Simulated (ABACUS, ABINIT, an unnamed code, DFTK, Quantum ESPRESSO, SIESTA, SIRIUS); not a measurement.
# LaSb: 7 runs at one level of theory

```
La Sb
1.0
     0.00000    3.24500    3.24500
     3.24500    0.00000    3.24500
     3.24500    3.24500    0.00000
La Sb
1 1
Direct
  0.00000 0.00000 0.00000
  0.50000 0.50000 0.50000
```

Alike in all runs: task single point; functional PBEsol; k mesh 7 × 7 × 7; occupations fermi-dirac, width 0.05 eV; no spin polarisation; no spin-orbit coupling. Pressure is positive in compression and, in plane waves, holds the error of the finite cutoff.

```csv
program and potentials,plane-wave cutoff (eV),notes,pressure (GPa)
"SIESTA, files PseudoDojo sr-pbesol-0.4.1-standard, DZP (energy shift 0.003 Ry; two zetas on semicore shells)",-,atomic basis,-0.25
"ABINIT, PseudoDojo NC SR PBEsol v0.4.1 standard",1497,-,-0.98
"DFTK, PseudoDojo SR PBEsol 0.4.1 standard (PBEsol)",1497,-,-0.98
"Quantum ESPRESSO, GBRV 1.5 PBEsol",612,-,-1.04
"ABACUS, PseudoDojo NC SR 0.4.1 PBEsol standard, plane waves",1510,-,-0.99
"unnamed code, all-electron LAPW, scalar-relativistic",-,-,?
"SIRIUS, PseudoDojo 0.4.1 PBEsol standard (scalar relativistic)",1500,-,-0.98
```

Task: Estimate from the other rows what the run with the unnamed code, all-electron LAPW, scalar-relativistic gave.

Result: Pressure -0.92 GPa. The other rows, which needn't bracket it: pressure -1.04 to -0.25.

Time and hardware: PBEsol single point in the unnamed code, 3.8 s on 2 threads. Time covers all that its run computed. The hosts were shared, and the unnamed code was a development build. The version of Quantum ESPRESSO was 7.5.
